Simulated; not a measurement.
A plane-wave DFT run (scalar-relativistic PAW potentials unless the input names others): input and command.

```yaml
crystal:
  lattice:
    - [-5.1158283606, 5.1158283606, 0.0]
    - [-5.1158283606, 0.0, 5.1158283606]
    - [0.0, 5.1158283606, 5.1158283606]
  atoms:
    - { symbol: Zr, position: [1.0073277242, 0.9952562843, 0.4945776802] }
    - { symbol: Zr, position: [0.5032680643, 1.00035351, 0.5042634192] }
    - { symbol: Zr, position: [1.0119872554, 0.4823406036, 0.4922704095] }
    - { symbol: Zr, position: [0.9995858512, 1.0188625571, -0.0039734528] }
    - { symbol: Zr, position: [0.5, 0.5, 0.5] }
    - { symbol: Zr, position: [0.5, 1.0, 0.0] }
    - { symbol: Zr, position: [1.0, 0.5, 0.0] }
    - { symbol: Zr, position: [0.5, 0.5, 0.0] }
    - { symbol: O, position: [0.375, 0.875, 0.375] }
    - { symbol: O, position: [0.875, 0.375, 0.375] }
    - { symbol: O, position: [0.875, 0.875, 0.875] }
    - { symbol: O, position: [0.375, 0.375, 0.375] }
    - { symbol: O, position: [0.375, 0.875, 0.875] }
    - { symbol: O, position: [0.875, 0.375, 0.875] }
    - { symbol: O, position: [0.375, 0.375, 0.875] }
    - { symbol: O, position: [0.625, 0.625, 0.125] }
    - { symbol: O, position: [0.1234375073, 0.6318059644, 0.1236688693] }
    - { symbol: O, position: [0.6170153561, 0.1227039165, 0.1314730686] }
    - { symbol: O, position: [0.6176707047, 0.6244766846, 0.6388770742] }
    - { symbol: O, position: [0.1198563368, 0.1166349339, 0.1412516271] }
    - { symbol: O, position: [0.1233113018, 0.6120648877, 0.6249177595] }
    - { symbol: O, position: [0.6326987482, 0.1326389485, 0.6294858875] }
    - { symbol: O, position: [0.125, 0.125, 0.625] }
  host:
    lattice:
      - [0.0, 2.5579141803, 2.5579141803]
      - [2.5579141803, 0.0, 2.5579141803]
      - [2.5579141803, 2.5579141803, 0.0]
    atoms:
      - { symbol: Zr, position: [0.0, 0.0, 0.0] }
      - { symbol: O, position: [0.25, 0.25, 0.25] }
      - { symbol: O, position: [0.75, 0.75, 0.75] }
basis:
  ecutwfc: 420
  xc_grid: 2
kpoints:
  mp_grid: { grid: [2, 2, 2], shift: [0.5, 0.5, 0.5] }
hamiltonian:
  xc: pbe
  dispersion: d3bjatm
scf:
  occupations: { method: gaussian, width: 0.01 }
output:
  forces: true
  eigenvalues: true
relax:
  adjacent_minimum: "off"
  f_tol: 0.025
  max_steps: 45
```

```bash
dft run input.yaml --threads 4 --pin off --max-ram 10240MiB --backend cpu --events-out ev --progress --plain --runs-dir out
```

Abridged log:
```
Pseudopotentials: kind: paw
Pseudopotential: Zr, paw, valence charge 12, recommended cutoff 420 eV (normal)
Pseudopotential: O, paw, valence charge 6, recommended cutoff 420 eV (normal)
Functional definition: PBE
Crystal: 23 atoms, lattice volume = 267.780 Å³
Basis set: ecut = 420 eV, 5209 PW (Γ), exchange–correlation on 100×100×100 points (8 copies of the dense FFT grid, shifted against one another)
Bands: 116, of which v1, the nominal top of the filled ones, is band 93 counted from 1 (92 counted from 0)
Symmetry: 1 space group operations
Space group: P1 (ITA 1), of the structure as read, at distance tolerance 6.4e-5 Å
k-points: 4 of 8 (time reversal used)
Initial density: superposition of atomic densities (neutral atoms: chi_scale 0, normalization atom), corrected by the library's trained network
Initial wavefunctions: pseudopotential atomic-orbital guess
Functional: x = pbe(κ = 0.804, μ = 0.21951497), c = pbe(β = 0.06672455)
SCF iter   1: F=—  HF=-42025.039760 eV  |F-HF|=—  |Δ(HF+E_count)|=         —  Δρ=6.16e-3  dr2=1.95e-1  ethr=1.77e-3  ⟨swp⟩=4.2  Hψ=1652  notcnv=0  defer=28
SCF iter   2: F=—  HF=-42025.001565 eV  |F-HF|=—  |Δ(HF+E_count)|=   3.82e-2  Δρ=3.64e-3  dr2=4.92e-2  ethr=1.05e-4  ⟨swp⟩=2.0  Hψ=561  notcnv=0  defer=71
SCF iter   3: F=—  HF=-42024.992550 eV  |F-HF|=—  |Δ(HF+E_count)|=   9.01e-3  Δρ=2.25e-3  dr2=1.67e-2  ethr=2.65e-5  ⟨swp⟩=2.8  Hψ=613  notcnv=0  defer=71
SCF iter   4: F=—  HF=-42024.989064 eV  |F-HF|=—  |Δ(HF+E_count)|=   3.49e-3  Δρ=4.57e-4  dr2=6.23e-4  ethr=8.97e-6  ⟨swp⟩=2.2  Hψ=626  notcnv=0  defer=71
SCF iter   5: F=—  HF=-42024.989007 eV  |F-HF|=—  |Δ(HF+E_count)|=   5.63e-5  Δρ=1.27e-4  dr2=3.96e-5  ethr=3.35e-7  ⟨swp⟩=2.0  Hψ=636  notcnv=0  defer=71
SCF iter   6: F=—  HF=-42024.989015 eV  |F-HF|=—  |Δ(HF+E_count)|=   7.72e-6  Δρ=9.18e-5  dr2=1.92e-5  ethr=8.40e-9  ⟨swp⟩=12.5  Hψ=2081  notcnv=0
SCF iter   7: F=-42024.989014 eV  HF=-42024.989014 eV  |F-HF|=5.10e-7  |Δ(HF+E_count)|=   1.36e-6  Δρ=2.16e-5  dr2=1.37e-6  ethr=8.40e-9  ⟨swp⟩=5.0  Hψ=1435  notcnv=0
SCF 1 converged in 7 iterations: F = -42024.989014 eV  dr2 = 1.37e-6
relax step   1: F+E_penalty+E_count = -42024.98901412 eV  Δ(F+E_penalty+E_count) = +0.000e0 eV  max|allowed force component| = 1.345e0 eV/Å  Δτ_max = 0.0000 Å  (7 SCF iters, dr2 threshold 1.56e-5 eV, accepted)
Initial density: handed on by an earlier stage of this run
Initial wavefunctions: those handed on with the density
SCF iter   1: F=—  HF=-42025.275099 eV  |F-HF|=—  |Δ(HF+E_count)|=         —  Δρ=1.13e-2  dr2=2.17e-1  ethr=1.16e-4  ⟨swp⟩=1.2  Hψ=1663  notcnv=0  defer=62
   ...
  atom   1  Zr    -0.00787267    -0.00197270     0.00694383
  atom   2  Zr     0.00363697    -0.00128093     0.00510112
  atom   3  Zr     0.00716980    -0.00068754    -0.00762202
  atom   4  Zr    -0.00260402    -0.00251965    -0.00165940
  atom   5  Zr     0.00190837     0.00206270     0.00150500
  atom   6  Zr    -0.00560155     0.00122762     0.00924483
  atom   7  Zr    -0.00336805     0.00575417    -0.00292509
  atom   8  Zr     0.00948912     0.00248565    -0.00593481
  atom   9  O      0.00213968    -0.00114254     0.00333494
  atom  10  O      0.00091825     0.00625889     0.00124943
  atom  11  O     -0.00557152     0.00033025    -0.00330368
  atom  12  O      0.00278805    -0.00156230     0.00199110
  atom  13  O      0.00099340    -0.01325580    -0.00008573
  atom  14  O     -0.00343291     0.00091079    -0.00629479
  atom  15  O     -0.00073755    -0.00010812    -0.00120261
  atom  16  O     -0.00066754     0.00701729    -0.00248255
  atom  17  O     -0.00482641    -0.00089972     0.00565015
  atom  18  O      0.00071068    -0.01056186     0.00112771
  atom  19  O     -0.00373368    -0.00046004     0.00336162
  atom  20  O      0.00544127    -0.00075228    -0.00306527
  atom  21  O      0.00178862     0.00082397    -0.00004784
  atom  22  O      0.00234408     0.00011271    -0.00383501
  atom  23  O     -0.00109358     0.00825331    -0.00123141
--- Relaxed structure (9 steps of the walk, 9 accepted, 0 SCFs on fresh bases) ---
  F+E_penalty+E_count = -42026.14747592 eV   max|allowed force component| = 1.326e-2 eV/Å
  atoms:
    - { symbol: Zr, position: [1.00105476, 1.00218952, 0.50115294] }
    - { symbol: Zr, position: [0.51501129, 0.99619100, 0.49269736] }
    - { symbol: Zr, position: [1.00115330, 0.49567359, 0.50114422] }
    - { symbol: Zr, position: [0.99774361, 0.99798970, 0.00642501] }
    - { symbol: Zr, position: [0.49894983, 0.50313537, 0.49482459] }
    - { symbol: Zr, position: [0.49878605, 0.99805463, -0.00136202] }
    - { symbol: Zr, position: [0.99495430, 0.50260528, -0.00015737] }
    - { symbol: Zr, position: [0.49871105, 0.50451543, -0.00151414] }
    - { symbol: O, position: [0.39900001, 0.85202257, 0.39800560] }
    - { symbol: O, position: [0.85236300, 0.39938501, 0.34991054] }
    - { symbol: O, position: [0.89378162, 0.84805979, 0.90260070] }
    - { symbol: O, position: [0.39873397, 0.35099809, 0.39833384] }
    - { symbol: O, position: [0.35434334, 0.89863845, 0.84914706] }
    - { symbol: O, position: [0.89398483, 0.35566086, 0.90233275] }
    - { symbol: O, position: [0.34968835, 0.39933296, 0.85247494] }
    - { symbol: O, position: [0.59728480, 0.64793102, 0.10668588] }
    - { symbol: O, position: [0.14481709, 0.61570740, 0.15143657] }
    - { symbol: O, position: [0.60638526, 0.14437102, 0.10509151] }
    - { symbol: O, position: [0.65123095, 0.61081412, 0.64461729] }
    - { symbol: O, position: [0.14464960, 0.08910634, 0.15140942] }
    - { symbol: O, position: [0.09498817, 0.65642368, 0.59237313] }
    - { symbol: O, position: [0.65120933, 0.09439728, 0.64452441] }
    - { symbol: O, position: [0.09233422, 0.14893505, 0.60965803] }
```

Apart from outputs and empty bands, the input differs from a reference run on usual settings in hamiltonian.dispersion: not typed → "d3bjatm"; kpoints.mp_grid.shift: [0.0, 0.0, 0.0] → [0.5, 0.5, 0.5]. The reference, at the same start, ended its own course with largest force 0.017 eV/Å, gap on the mesh 0.99 eV. This run converged in 54 SCF iterations over all its steps (reference: 53) with an energy at zero smearing 245 meV/atom below the reference's (the Hamiltonian itself differs), largest force 0.013 eV/Å, gap on the mesh 1.21 eV.

Time: 57 s on 4 threads of Arm Neoverse V1 (shared host), peak memory 0.87 GiB.